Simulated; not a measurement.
A plane-wave DFT run (scalar-relativistic PAW potentials unless the input names others): input and command.

```yaml
crystal:
  lattice:
    - [4.0010046534, 0.0, 6.2762e-06]
    - [-2.0005023267, 3.4649716705, -6.2762e-06]
    - [2.0005074013, -1.1549934867, 3.2431289617]
  atoms:
    - { symbol: Zn, position: [0.0004075496, -0.0004075496, -0.0012222753] }
    - { symbol: Se, position: [0.7495924504, 0.2504075496, 0.7512222753] }
basis:
  ecutwfc: 420
kpoints:
  mp_grid: { grid: [9, 9, 11], kspacing: 0.3 }
hamiltonian:
  xc: pbesol
scf:
  occupations: { method: gaussian, width: 0.02 }
  max_iter: 50
output:
  forces: true
  eigenvalues: true
  stress: true
```

```bash
dft run input.yaml --threads 2 --pin off --max-ram 5120MiB --backend cpu --events-out ev --progress --plain --runs-dir out
```

Task: Will this input run?

Result: The program refuses it, because of a mesh typed together with a spacing (kpoints.mp_grid.kspacing: not typed → 0.3). Without that key it is accepted.

Abridged log:
```
Error: invalid value for `kpoints.mp_grid.kspacing`: mutually exclusive with `grid` — set one or the other
```